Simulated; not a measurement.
**EuMn2As2 (P-3m1): equation of state**

One table from this session's results is given with a row withheld; the runs are named, their logs left out.

Computed with an electronic-structure code (DFT PBE+U (U_eff = 6 eV on Eu 4f), scalar-relativistic, plane waves, PAW, unless a step's input says otherwise).

These runs use a low cutoff (300 eV) and a coarse mesh on purpose, to show what cheap settings give: their numbers aren't properties of the material.

## Starting point

Symmetry: P-3m1, No. 164, trigonal system. The conventional cell has a = 4.202 Å, b = 4.202 Å, c = 7.211 Å, α = 90.00°, β = 90.00°, γ = 120.00°. Eu (site symmetry -3m) has 6 As at 3.12 Å as nearest neighbours. Mn (site symmetry 3m) is surrounded by 4 As at 2.44 to 2.57 Å. As (site symmetry 3m) is surrounded by 4 Mn at 2.44 to 2.57 Å and 3 Eu at 3.12 Å.

As a file:

```cif
data_structure
_symmetry_space_group_name_H-M 'P 1'
_symmetry_Int_Tables_number 1
_cell_length_a 4.2025
_cell_length_b 4.2025
_cell_length_c 14.4223
_cell_angle_alpha 90.000
_cell_angle_beta 90.000
_cell_angle_gamma 120.000
_cell_volume 220.58
loop_
_atom_site_label
_atom_site_type_symbol
_atom_site_fract_x
_atom_site_fract_y
_atom_site_fract_z
_atom_site_occupancy
Eu1 Eu 0.00000 0.00000 0.00000 1
Mn1 Mn 0.33333 0.66667 0.30516 1
Mn2 Mn 0.66667 0.33333 0.19484 1
As1 As 0.33333 0.66667 0.13576 1
As2 As 0.66667 0.33333 0.36424 1
Eu2 Eu 0.00000 0.00000 0.50000 1
Mn3 Mn 0.33333 0.66667 0.80516 1
Mn4 Mn 0.66667 0.33333 0.69484 1
As3 As 0.33333 0.66667 0.63576 1
As4 As 0.66667 0.33333 0.86424 1
```

An earlier run at PBE+U (U_eff = 6 eV on Eu 4f) left this cell at 22.058 Å³/atom and -0.03 GPa (6×6×2 mesh). The large moments point both ways and cancel.

Volume factors to run: 0.980, 1.020, 0.960, 1.040.

Set-up of the first run:

Contents of input.yaml:

```yaml
crystal:
  lattice:
    - [4.1742505692, 0.0, 0.0]
    - [-2.0871252846, 3.6150070347, 0.0]
    - [0.0, 0.0, 14.3255022093]
  atoms:
    - { symbol: Eu, position: [0.0, 0.0, 0.0], spin: 7.57 }
    - { symbol: Mn, position: [0.3333333333, 0.6666666667, 0.3051552652], spin: 3.9 }
    - { symbol: Mn, position: [0.6666666667, 0.3333333333, 0.1948446715], spin: -3.9 }
    - { symbol: As, position: [0.3333333333, 0.6666666667, 0.1357576377] }
    - { symbol: As, position: [0.6666666667, 0.3333333333, 0.3642423198] }
    - { symbol: Eu, position: [0.0, 0.0, 0.5], spin: -7.57 }
    - { symbol: Mn, position: [0.3333333333, 0.6666666667, 0.8051553285], spin: -3.9 }
    - { symbol: Mn, position: [0.6666666667, 0.3333333333, 0.6948447348], spin: 3.9 }
    - { symbol: As, position: [0.3333333333, 0.6666666667, 0.6357576802] }
    - { symbol: As, position: [0.6666666667, 0.3333333333, 0.8642423623] }
basis:
  ecutwfc: 300
  ecutrho_ratio: 4
kpoints:
  mp_grid: { grid: [6, 6, 2] }
hamiltonian:
  xc: pbe
  hubbard:
    sites:
      - { species: Eu, l: f, u_eff: 6.0, starting_ns: start.occupation_matrices }
    ns_hold: { iters: 6 }
scf:
  occupations: { method: gaussian, width: 0.05 }
  lower_state_search: "off"
output:
  forces: true
  stress: true
  eigenvalues: true
  populations: true
magnetization:
  spin_polarized: true
relax:
  f_tol: 0.01
  max_steps: 40
  cell: { stress_tol: 0.1, fix: [volume] }
```

start.occupation_matrices holds the open shells' occupation matrices from the neighbouring geometry.

The run is started by

```
$ dft run input.yaml --threads 2 --pin off --max-ram 5120MiB --backend cpu --events-out ev --progress --plain --runs-dir out
```

Among the steps run: At 0.980 of the relaxed volume; Scaling the volume by 1.020; Volume × 0.960; At 1.040 of the relaxed volume.

One table of the session follows, with a row left open; its other results are not shown here.

It belongs to the step «Energy and pressure against volume». 

```
volume (Å³/atom)  energy (meV/atom)  pressure (GPa)
          21.176               7.17            2.02
          21.617               1.14            0.97
          22.058               0.00           -0.03
          22.499                  ?               ?
          22.941               5.77           -1.86
```

Q: Estimate the row for volume (Å³/atom) = 22.499 from the others.

Worked estimate for «energy (meV/atom)». A straight line through the neighbours (22.058, 0.00) and (22.941, 5.77) gives 0.00 + (5.77 − 0.00) × (22.499 − 22.058) / (22.941 − 22.058) = 2.88; a parabola fitted to 3 rows on both sides gives 1.54.

As computed: energy (meV/atom): 1.40; pressure (GPa): -0.99. In «energy (meV/atom)» the line misses by +1.48 and the parabola by +0.14.

To keep in mind: Warnings in the runs' records: filled band counts differ across k points, cutoff below recommended, anti translation declined, stability check not made.

Cost: 5 of the runs behind this (inputs of 10 atoms) took 86 s to 2.4 min of wall time each (median 2.4 min), on 2 threads of Arm Neoverse V1. The hosts were shared, so the times are rough. The program was a development build.
